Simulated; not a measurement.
**Vibrations of SnO (P4/nmm) by finite displacements**

```
CELL_PARAMETERS angstrom
3.80777 0.00000 0.00000
0.00000 3.80777 0.00000
0.00000 0.00000 4.93577
ATOMIC_POSITIONS crystal
Sn 0.50000 0.00000 0.23242
Sn 0.00000 0.50000 0.76758
O 0.00000 0.00000 0.00000
O 0.50000 0.50000 0.00000
```

Unless marked otherwise, the numbers come from r²SCAN, all-electron LAPW, scalar-relativistic. k mesh 8×8×6, fixed occupations, basis error target 0.5 meV/atom. The cell was relaxed by PAW under this functional.

Atoms are displaced by 0.01 Å in the primitive cell, which gives the zone-centre modes alone. Negative values stand for unstable modes. The zone centre has no LO-TO term.

(1) Is the structure dynamically stable at these wave vectors?

(2) How do the optical zone-centre modes decompose, and which are active?

(3) How well do frozen-core PAW files reproduce these all-electron values?

Answers

(1) Yes, no mode is unstable there; wave vectors off this mesh aren't tested.

(2) Point group 4/mmm: Γ_opt = 2Eg + A1g + Eu + B1g + A2u.

```csv
label,cm⁻¹,activity,mostly
Eg,114.0,Raman,Sn (100 %)
A1g,214.1,Raman,Sn (100 %)
Eu,262.8,IR,O (88 %)
B1g,351.7,Raman,O (100 %)
A2u,388.6,IR,O (88 %)
Eg,468.9,Raman,O (100 %)
```

(3) With a cutoff of 500 eV and displacements of 0.0025 Å, the r.m.s. difference over the modes is 0.3 cm⁻¹; the largest difference is 262.3 (PAW) against 262.8 cm⁻¹ (LAPW).

Known limits: no dispersion correction, so the spacing and stiffness between layers or molecules are poor; zone-boundary modes aren't tested; the frozen-core PAW files of the compared runs were fitted under PBE, their cores solved anew for this functional.

Of two timed runs behind this (r2SCAN phonon), the shorter took 3.1 min of wall time and the longer 26 min, on one thread of Arm Neoverse V1. Launch command: `dft run input.yaml --threads 1 --pin off --max-ram 3072MiB --backend cpu --events-out ev --progress --plain --runs-dir out`. The hosts were shared, and the program was a development build.
